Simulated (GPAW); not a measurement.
TiSe:

```
Se Ti
1.0
     3.55900    0.00000    0.00000
    -1.77950    3.08218    0.00000
     0.00000    0.00000    6.22000
Se Ti
2 2
Cartesian
  1.7795 1.0274 4.6650
  0.0000 2.0548 1.5550
  0.0000 0.0000 3.1100
  0.0000 0.0000 0.0000
```

- Program: GPAW 26.7.0
- Task: relaxation of cell and atoms
- Functional: PBEsol
- Dispersion: D3(BJ)
- Potentials or basis: PAW data sets generated in the run's folder for this functional
- Cutoff: 600 eV
- Basis: pw
- k mesh: 6 × 6 × 3
- Occupations: fermi-dirac, width 0.05 eV
- Spin: no spin polarisation

At the start: pressure -5.8 GPa; volume 17.06 Å³/atom.

How do energy, volume and symmetry change on relaxing?

Over 9 steps the energy falls by 89.2 meV/atom and the volume is 15.83 Å³/atom (-7.2 %); space group P6_3/mmc (No. 194, to 0.05 Å).

Step by step:
| step | energy change (eV) | largest force (eV/Å) | pressure (GPa) | volume (Å³) |
| --- | --- | --- | --- | --- |
| 1 | 0.0000 | 0.0000 | -5.75 | 68.23 |
| 2 | -0.0222 | 0.0000 | -5.09 | 67.78 |
| 3 | -0.1690 | 0.0000 | 6.66 | 61.68 |
| 4 | -0.1955 | 0.0000 | 4.35 | 62.57 |
| 5 | -0.2632 | 0.0000 | 1.00 | 63.75 |
| 6 | -0.3442 | 0.0000 | -1.91 | 64.47 |
| 7 | -0.3564 | 0.0000 | -1.20 | 63.87 |
| 8 | -0.3571 | 0.0000 | -0.23 | 63.43 |
| 9 | -0.3569 | 0.0000 | 0.00 | 63.34 |

Final structure:
```
CELL_PARAMETERS angstrom
3.30701 0.00000 0.00000
-1.65351 2.86396 0.00000
0.00000 0.00000 6.68729
ATOMIC_POSITIONS crystal
Se 0.66667 0.33333 0.75000
Se 0.33333 0.66667 0.25000
Ti 0.00000 0.00000 0.50000
Ti 0.00000 0.00000 0.00000
```

Caveat: the real-space grid changes only in steps as the cell moves; pairwise dispersion overbinds metals, which lowers pressure and volume.

Timing: the PBEsol+D3(BJ) cell relaxation behind this (4 atoms in its input) took 3.6 min on one thread of Arm Neoverse V1. The host was shared with other jobs.
